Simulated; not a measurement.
CaCl2:

```xyz
6
Lattice="6.4052 0.0000 0.0000 0.0000 6.4052 0.0000 0.0000 0.0000 4.1843" Properties=species:S:1:pos:R:3 pbc="T T T"
Ca    0.0000    0.0000    0.0000
Ca    3.2026    3.2026    2.0922
Cl    1.2605    5.1447    2.0922
Cl    1.9421    1.9421    0.0000
Cl    5.1447    1.2605    2.0922
Cl    4.4631    4.4631    0.0000
```

The cell comes from a database or a generator and needn't be the stable form of this composition.

Base run:

```yaml
Program: an electronic-structure code
Functional: PBE
Potentials_or_basis: built-in PAW
Cutoff: "420 eV (not typed: the program's choice for these potentials)"
k_mesh: 4 × 4 × 7
Occupations: fermi-dirac, width 0.05 eV
Spin: no spin polarisation
```

Its results: band gap on the k mesh 5.34 eV, direct; pressure 0.6 GPa; largest force 0.010 eV/Å.

Q: The run is repeated on the same cell with these changes: functional from PBE to LDA. What comes out?

A: Band gap on the k mesh 5.05 eV, direct; pressure -2.9 GPa; largest force 0.081 eV/Å.

LDA binds more tightly than PBE, so the same cell stands under less pressure.

Caveats: the PAW data sets come from PBE, with cores solved anew for the run's functional, which leaves a small shift of forces and pressure (some runs).

Wall time of the runs with 6 atoms in the input: PBE band structure, 45 s; LDA band structure, 56 s. They ran on 2 threads of Intel Xeon at 2.5 GHz (Skylake/Cascade Lake). The times give a sense of scale, and aren't a controlled comparison. The hosts were shared with other jobs. The program was a development build.
